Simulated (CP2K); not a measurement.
# AlCo (Pm-3m) in CP2K: single point with PBEsol

Aim: the single point of AlCo with PBEsol.

All numbers are computed with CP2K 2026.2; they aren't measurements. Logs are shortened: lines on timing, memory, paths and dates and some standing lists are left out, and cuts for length are marked.

**1. The crystal as given**

Symmetry: Pm-3m, No. 221, cubic system. Conventional cell: a = 2.819 Å, b = 2.819 Å, c = 2.819 Å, α = 90.00°, β = 90.00°, γ = 90.00°. Co (site symmetry m-3m) is surrounded by 8 Al at 2.44 Å. Al (site symmetry m-3m) has 8 Co at 2.44 Å as nearest neighbours.

The cell is a database's computed one.

**2. Single point, PBEsol, collinear spin, ferromagnetic start**

The input, alco_scf.inp:

```
&GLOBAL
  PROJECT alco_scf
  RUN_TYPE ENERGY_FORCE
  PRINT_LEVEL LOW
&END GLOBAL
&FORCE_EVAL
  METHOD QS
  STRESS_TENSOR ANALYTICAL
  &DFT
    BASIS_SET_FILE_NAME BASIS_MOLOPT_UZH
    POTENTIAL_FILE_NAME POTENTIAL_UZH
    UKS T
    MULTIPLICITY 5
    &MGRID
      CUTOFF 850
      REL_CUTOFF 60
      NGRIDS 5
    &END MGRID
    &QS
      METHOD GPW
      EPS_DEFAULT 1.0E-10
    &END QS
    &KPOINTS
      SCHEME MONKHORST-PACK 9 9 9
      GAMMA_CENTERED T
      SYMMETRY T
      SYMMETRY_BACKEND SPGLIB
    &END KPOINTS
    &SCF
      SCF_GUESS ATOMIC
      EPS_SCF 1.0E-6
      MAX_SCF 150
      ADDED_MOS 13 17
      CHOLESKY OFF
      EPS_EIGVAL 1.0E-7
      &DIAGONALIZATION ON
        ALGORITHM STANDARD
      &END DIAGONALIZATION
      &MIXING ON
        METHOD PULAY_MIXING
        ALPHA 0.4
        BETA 1.5
        NBUFFER 6
      &END MIXING
      &SMEAR ON
        METHOD FERMI_DIRAC
        ELECTRONIC_TEMPERATURE 580.23
      &END SMEAR
    &END SCF
    &XC
      &XC_FUNCTIONAL
        &PBE
          PARAMETRIZATION PBESOL
        &END PBE
      &END XC_FUNCTIONAL
    &END XC
    &PRINT
      &KPOINTS ON
      &END KPOINTS
      &MULLIKEN ON
      &END MULLIKEN
      &MO ON
        ENERGIES T
        OCCUPATION_NUMBERS T
        &EACH
          QS_SCF 0
        &END EACH
        ADD_LAST NUMERIC
      &END MO
    &END PRINT
  &END DFT
  &SUBSYS
    &CELL
      A 2.8194032100 0.0000000000 0.0000000000
      B 0.0000000000 2.8194032100 0.0000000000
      C 0.0000000000 0.0000000000 2.8194032100
      PERIODIC XYZ
    &END CELL
    &COORD
      Co  1.4097016050 1.4097016050 1.4097016050
      Al  0.0000000000 0.0000000000 0.0000000000
    &END COORD
    &KIND Co
      BASIS_SET TZVP-MOLOPT-PBE-GTH-q17
      POTENTIAL GTH-PBE-q17
      MAGNETIZATION 3.5
    &END KIND
    &KIND Al
      BASIS_SET TZVP-MOLOPT-PBE-GTH-q3
      POTENTIAL GTH-PBE-q3
    &END KIND
    &PRINT
      &ATOMIC_COORDINATES ON
      &END ATOMIC_COORDINATES
      &CELL ON
      &END CELL
    &END PRINT
  &END SUBSYS
  &PRINT
    &FORCES ON
    &END FORCES
    &STRESS_TENSOR ON
    &END STRESS_TENSOR
  &END PRINT
&END FORCE_EVAL
```

Potentials or basis: POTENTIAL_UZH Co GTH-PBE-q17, Al GTH-PBE-q3; TZVP-MOLOPT-PBE-GTH basis.

On the command line:

```sh
> OMP_NUM_THREADS=1 cp2k.psmp -i alco_scf.inp -o alco_scf.out
```

alco_scf.out:

```text

 CP2K| version string:                                       CP2K version 2026.2
 CP2K| Input file name                                              alco_scf.inp

 GLOBAL| Force Environment number                                              1
 GLOBAL| Basis set file name                                    BASIS_MOLOPT_UZH
 GLOBAL| Potential file name                                       POTENTIAL_UZH
 GLOBAL| MM Potential file name                                     MM_POTENTIAL
 GLOBAL| Coordinate file name                                      __STD_INPUT__
 GLOBAL| Method name                                                        CP2K
 GLOBAL| Project name                                                   alco_scf
 GLOBAL| Run type                                                   ENERGY_FORCE
 GLOBAL| FFT library                                                       FFTW3
[... 6 lines left out ...]
 GLOBAL| Total number of message passing processes                             1
 GLOBAL| Number of threads for this process                                    1
 GLOBAL| CPU model name                          Intel(R) Xeon(R) Platinum 8488C

 CELL| Volume [angstrom^3]:                                            22.411533
 CELL| Vector a [angstrom]:       2.819     0.000     0.000   |a| =     2.819403
 CELL| Vector b [angstrom]:       0.000     2.819     0.000   |b| =     2.819403
 CELL| Vector c [angstrom]:       0.000     0.000     2.819   |c| =     2.819403
 CELL| Angle (b,c), alpha [degree]:                                    90.000000
 CELL| Angle (a,c), beta  [degree]:                                    90.000000
 CELL| Angle (a,b), gamma [degree]:                                    90.000000
 CELL| Numerically orthorhombic:                                             YES
 CELL| Periodicity                                                           XYZ

 CELL_REF| Volume [angstrom^3]:                                        22.411533
 CELL_REF| Vector a [angstrom     2.819     0.000     0.000   |a| =     2.819403
 CELL_REF| Vector b [angstrom     0.000     2.819     0.000   |b| =     2.819403
 CELL_REF| Vector c [angstrom     0.000     0.000     2.819   |c| =     2.819403
 CELL_REF| Angle (b,c), alpha [degree]:                                90.000000
 CELL_REF| Angle (a,c), beta  [degree]:                                90.000000
 CELL_REF| Angle (a,b), gamma [degree]:                                90.000000
 CELL_REF| Numerically orthorhombic:                                         YES
 CELL_REF| Periodicity                                                       XYZ

[... 8 lines left out ...]
 TOTAL NUMBERS AND MAXIMUM NUMBERS

  Total number of            - Atomic kinds:                                   2
                             - Atoms:                                          2
                             - Shell sets:                                     2
                             - Shells:                                        18
                             - Primitive Cartesian functions:                 10
                             - Cartesian basis functions:                     59
                             - Spherical basis functions:                     52

  Maximum angular momentum of- Orbital basis functions:                        3
                             - Local part of the GTH pseudopotential:          2
                             - Non-local part of the GTH pseudopotential:      3

 MODULE QUICKSTEP: ATOMIC COORDINATES IN ANGSTROM

   Atom Kind Element         X             Y             Z       Z(eff)     Mass
      1    1 Co   27      1.409702      1.409702      1.409702  17.0000  58.9332
      2    2 Al   13      0.000000      0.000000      0.000000   3.0000  26.9815

 SCF PARAMETERS         Density guess:                                    ATOMIC
                        --------------------------------------------------------
                        max_scf:                                             150
                        max_scf_history:                                       0
                        max_diis:                                              4
[... 5 lines left out ...]
                        --------------------------------------------------------
                        level_shift [a.u.]:                             0.000000
                        added MOs                                        13   17
                        --------------------------------------------------------
                        Mixing method:                              PULAY_MIXING
                                                charge density mixing in g-space
                        --------------------------------------------------------
[... 9 lines left out ...]
 *******************************************************************************
 BRILLOUIN| K-point scheme                                        Monkhorst-Pack
 BRILLOUIN| K-Point grid                                             9    9    9
 BRILLOUIN| Gamma-centered k-point mesh                                     ON
 BRILLOUIN| K-point symmetry accuracy                               0.100000E-05
 BRILLOUIN| K-Point point group symmetrization                                ON
 BRILLOUIN| Symmetry backend                                             SPGLIB
 BRILLOUIN| Symmetry reduction method                                    SPGLIB
 BRILLOUIN| Wavefunction type                                            COMPLEX
 BRILLOUIN| List of Kpoints [2 Pi/Bohr]                                       35
 BRILLOUIN| Number           Weight            X              Y              Z
 BRILLOUIN|     1           0.01097       -0.44444       -0.44444       -0.44444
 BRILLOUIN|     2           0.03292       -0.44444       -0.44444       -0.33333
 BRILLOUIN|     3           0.03292       -0.44444       -0.44444       -0.22222
 BRILLOUIN|     4           0.03292       -0.44444       -0.44444       -0.11111
 BRILLOUIN|     5           0.01646       -0.44444       -0.44444        0.00000
 BRILLOUIN|     6           0.03292       -0.44444       -0.33333       -0.33333
[... 27 lines left out ...]
 BRILLOUIN|    34           0.00823       -0.11111        0.00000        0.00000
 BRILLOUIN|    35           0.00137        0.00000        0.00000        0.00000
 *******************************************************************************

 Extrapolation method: initial_guess

 Spin 1

 Number of electrons:                                                         12
 Number of occupied orbitals:                                                 12
 Number of molecular orbitals:                                                25

 Spin 2

 Number of electrons:                                                          8
 Number of occupied orbitals:                                                  8
 Number of molecular orbitals:                                                25

 Number of orbital functions:                                                 52
 Number of independent orbital functions:                                     52

 SCF WAVEFUNCTION OPTIMIZATION

  Step     Update method      Time    Convergence         Total energy    Change
  ------------------------------------------------------------------------------
     1 NoMix/Diag. 0.40E+00   13.1     0.68654825      -148.0861023213 -1.48E+02
     2 Pulay/Diag. 0.40E+00   10.2     0.21357003      -151.0707195071 -2.98E+00
     3 Pulay/Diag. 0.40E+00    8.0     0.59743035      -145.7323979996  5.34E+00
     4 Pulay/Diag. 0.40E+00    9.2     0.60732804      -145.4526221097  2.80E-01
     5 Pulay/Diag. 0.40E+00   11.3     0.12760595      -145.2076405897  2.45E-01
     6 Pulay/Diag. 0.40E+00   11.0     0.16446497      -147.1103912722 -1.90E+00
     7 Pulay/Diag. 0.40E+00   10.7     0.13309308      -149.3912238239 -2.28E+00
     8 Pulay/Diag. 0.40E+00   10.8     0.08614411      -148.1594772899  1.23E+00
     9 Pulay/Diag. 0.40E+00    8.9     0.00961158      -147.6482112217  5.11E-01
    10 Pulay/Diag. 0.40E+00    8.2     0.02001206      -147.7270465378 -7.88E-02
    11 Pulay/Diag. 0.40E+00    8.1     0.03469327      -147.9815052589 -2.54E-01
    12 Pulay/Diag. 0.40E+00    8.1     0.02532687      -147.4674565598  5.14E-01
    13 Pulay/Diag. 0.40E+00    8.1     0.01468435      -147.4360723171  3.14E-02
    14 Pulay/Diag. 0.40E+00    7.7     0.00378859      -147.2581784178  1.78E-01
    15 Pulay/Diag. 0.40E+00    7.7     0.00374790      -147.2916312302 -3.35E-02
    16 Pulay/Diag. 0.40E+00    6.6     0.00029719      -147.2996004196 -7.97E-03
    17 Pulay/Diag. 0.40E+00    6.8     0.00006523      -147.2998387198 -2.38E-04
    18 Pulay/Diag. 0.40E+00    7.7     0.00002924      -147.2996596383  1.79E-04
    19 Pulay/Diag. 0.40E+00    6.9     0.00000121      -147.2996543195  5.32E-06
    20 Pulay/Diag. 0.40E+00    7.0     0.00000021      -147.2996526540  1.67E-06

  *** SCF run converged in    20 steps ***

  Electronic density on regular grids:        -19.9999999989        0.0000000011
  Core density on regular grids:               19.9999999988       -0.0000000012
  Total charge density on r-space grids:       -0.0000000001
  Total charge density g-space grids:          -0.0000000001

  Overlap energy of the core charge distribution:               0.00000000000007
  Self energy of the core charge distribution:               -235.97599186764845
  Core Hamiltonian energy:                                     65.98662622875122
  Hartree energy:                                              38.41870711698819
  Exchange-correlation energy:                                -15.72882972423918
  Electronic entropic energy:                                  -0.00016440788008
  Fermi energy:                                                 0.43941396483259

  Total energy:                                              -147.29965265403001
  Total energy (extrapolated to T->0):                       -147.29957045008996

 MO| ALPHA EIGENVALUES AND OCCUPATION NUMBERS FOR K POINT 1
 MO|
 MO|  Index      Eigenvalue [a.u.]        Eigenvalue [eV]             Occupation
 MO|      1              -3.036843             -82.636713               1.000000
 MO|      2              -1.691643             -46.031954               1.000000
 MO|      3              -1.691640             -46.031861               1.000000
 MO|      4              -1.691640             -46.031861               1.000000
 MO|      5               0.281455               7.658773               1.000000
 MO|      6               0.291221               7.924532               1.000000
[... 423 lines left out ...]
 MO|     24               1.779904              48.433651               0.000000
 MO|     25               1.832911              49.876048               0.000000
 MO| Sum:                                                              10.000008
 MO| E(Fermi):            0.439414 a.u.         11.957062 eV
 MO| Band gap:            0.022855 a.u.          0.621923 eV

 [... the levels of further k-points ...]

  Integrated spin density:                                          0.0000000235
  Integrated absolute spin density:                                 0.0000000775

 !-----------------------------------------------------------------------------!
                     Mulliken Population Analysis

 #  Atom  Element  Kind  Atomic population (alpha,beta) Net charge  Spin moment
       1     Co       1         8.462255     8.462255     0.075491     0.000000
       2     Al       2         1.537745     1.537745    -0.075491    -0.000000
 # Total charge and spin       10.000000    10.000000    -0.000000     0.000000

 !-----------------------------------------------------------------------------!

 ENERGY| Total FORCE_EVAL ( QS ) energy [hartree]           -147.299652590806858

 FORCES| Atomic forces [hartree/bohr]
 FORCES|   Atom     x               y               z               |f|
 FORCES|      1  1.29767804E-08  1.29769485E-08  1.29767323E-08   2.24765123E-08
 FORCES|      2 -2.34017162E-11 -2.35787095E-11 -2.33254497E-11   4.05915320E-11
 FORCES| Sum     1.29533787E-08  1.29533698E-08  1.29534069E-08
 FORCES| Total atomic force                                       2.24359211E-08

 STRESS| Analytical stress tensor [bar]
 STRESS|                        x                   y                   z
 STRESS|      x        2.33729387913E+04   7.59876341415E-03   7.57636261374E-03
 STRESS|      y        7.59876341415E-03   2.33729587351E+04   7.60922106830E-03
 STRESS|      z        7.57636261374E-03   7.60922106830E-03   2.33732303438E+04
 STRESS| 1/3 Trace                                             2.33730426234E+04
 STRESS| Determinant                                           1.27686726508E+13

 STRESS| Eigenvectors and eigenvalues of the analytical stress tensor [bar]
 STRESS|                        1                   2                   3
 STRESS| Eigenvalues   2.33729361486E+04   2.33729609571E+04   2.33732307646E+04
 STRESS|      x           0.949322670935      0.313169079661      0.026675719178
 STRESS|      y          -0.313878664700      0.949029367200      0.028695714642
 STRESS|      z          -0.016329430347     -0.035614431584      0.999232186215
```

Run time: 3.2 min. Hardware: 1 thread of Intel Xeon Platinum 8488C (Sapphire Rapids), shared host; peak memory 0.53 GiB.

Results:

* Free energy: -4008.2274 eV
* Pressure: 2.3 GPa
* Net moment: 0.00 μB per cell
* Absolute moment: 0.00 μB per cell
* Mulliken charges: Co +0.08; Al -0.08 e

Caveat: the starting moments collapsed, and a magnetic state may lie lower; Mulliken charges move with the basis; the potentials were made for another functional, which shifts forces and pressure; the basis of atomic orbitals isn't converged, which shifts pressures, moduli and gaps.

**3. For comparison**

An earlier run on the cell as given: functional PBEsol; potentials or basis POTENTIAL_UZH Co GTH-PBE-q17, Al GTH-PBE-q3; TZVP-MOLOPT-PBE-GTH basis; density cutoff 11565 eV; k mesh 9 × 9 × 9; occupations fermi-dirac, width 0.05 eV; collinear spin, ferromagnetic start; starting moments [2.0, 0.0] μB.

* Pressure: 2.3 GPa
* Net moment: 0.00 μB per cell
* Absolute moment: 0.00 μB per cell
* Mulliken charges: Co +0.08; Al -0.08 e
* Hirshfeld charges: Co -0.10; Al +0.10 e
